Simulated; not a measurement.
A plane-wave DFT run (scalar-relativistic PAW potentials unless the input names others): input and command.

```yaml
crystal:
  lattice:
    - [3.7831978568, 0.0, 0.0]
    - [-1.8915989284, 3.2763454515, 0.0]
    - [0.0, 0.0, 4.9574936825]
  atoms:
    - { symbol: Ni, position: [0.0, 0.0, 0.0] }
    - { symbol: Te, position: [0.3333333333, 0.6666666667, 0.2627247078] }
    - { symbol: Te, position: [0.6666666667, 0.3333333333, 0.7372752922] }
basis:
  ecutwfc: "30 meV"
kpoints:
  mp_grid: { grid: [12, 12, 8] }
hamiltonian:
  xc: pbe
  dispersion: d3bj
scf:
  occupations: { method: gaussian, width: 0.1 }
  max_iter: 50
output:
  forces: true
  eigenvalues: true
  stress: true
```

```bash
dft run input.yaml --threads 1 --pin off --max-ram 2560MiB --backend cpu --events-out ev --progress --plain --runs-dir out
```

**Question.** What is wrong with this input?

**Answer.** The program refuses it, because of a cutoff in the wrong unit (basis.ecutwfc: 420 → "30 meV"). With the sound run's settings it is accepted.

Abridged log:
```
Error: inconsistent input (basis.ecutwfc, kpoints): the smallest per-k basis holds n_pw = 0 plane waves (k-point 1, counted from 0 among those solved) but the deck needs at least 26 band(s) per channel, and no run solves more bands than the smallest per-k basis has plane waves; raise basis.ecutwfc until the smallest per-k basis, which caps the automatic band count, holds at least 26 plane waves
```